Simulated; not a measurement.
A 3-atom cell of TiS₂ started from a crystallographic database, relaxed with r2SCAN+rVV10. It is trigonal, P-3m1 (No. 164); a = 3.411 Å, c = 5.741 Å in the conventional setting, 19.28 Å³ an atom. Ti is surrounded by 6 S at 2.42 Å; S is surrounded by 3 Ti at 2.42 Å.

The axes x, y and z are those of this cell:
```xyz
3
Lattice="3.4109 0.0000 0.0000 -1.7055 2.9539 0.0000 0.0000 0.0000 5.7407" Properties=species:S:1:pos:R:3 pbc="T T T"
Ti    0.0000    0.0000    0.0000
S     0.0000    1.9693    1.4055
S     1.7055    0.9846    4.3352
```

Unstrained: The HSE06 gap is indirect, 0.615 eV (Γ to L), below the direct gap of 1.158 eV at Γ. Meshes: HSE06 6×6×4. Strains are changes of length per length, and xy shears are angles. After each strain the atoms were relaxed again with r2SCAN+rVV10 within the symmetry that the strain leaves, so tilts or polar shifts that break it weren't tested; points keep the names that they have in the unstrained zone. No spin polarisation and no zero-point or thermal motion.

Question: Estimate what biaxial -3.35 % in x and y, z held does to the gap.

Answer: HSE06: the gap goes from 0.615 to 0.047 eV (-0.568 eV); so small a gap is at the limit of these settings; with HSE06 the top three valence levels at Γ, grouped 2+1 from the top over 190 meV, become 2+1 over 622 meV.

Question: For epitaxial +5.01 % in the xy plane, how far does the free direction move, and what happens to the gap?

Answer: The normal strain at zero normal stress is -2.50 %, 0.50 of the in-plane strain with the sign turned. HSE06: the gap goes from 0.615 to 0.804 eV (+0.189 eV); with HSE06 the top three valence levels at Γ, grouped 2+1 from the top over 190 meV, become 1+2 over 451 meV.

Question: Apply xy shear, engineering strain (angle) -3.57 %. How far does the gap move, against the unstrained cell?

Answer: HSE06: the gap goes from 0.615 to 0.418 eV (-0.197 eV); the L points, equivalent before, split by 114 meV, and the conduction bottom lies at those like (1/2, 1/2, 1/2); with HSE06 the top three valence levels at Γ, grouped 2+1 from the top over 190 meV, become 1+1+1 over 337 meV.

The meshes of the hybrids are coarse, so their gaps aren't converged to the digits shown.

The splittings at Γ are without spin-orbit coupling, which regroups them where it is of like size.

Time and hardware: 4 timed runs behind this (HSE06 single point; inputs of 3 atoms) took 41 to 69 s of wall time each, on 4 threads of Arm Neoverse V1. Launch command: `dft run input.yaml --threads 4 --pin off --max-ram 4608MiB --backend cpu --events-out ev --progress --plain --runs-dir out`. The hosts were shared, and the program was a development build.
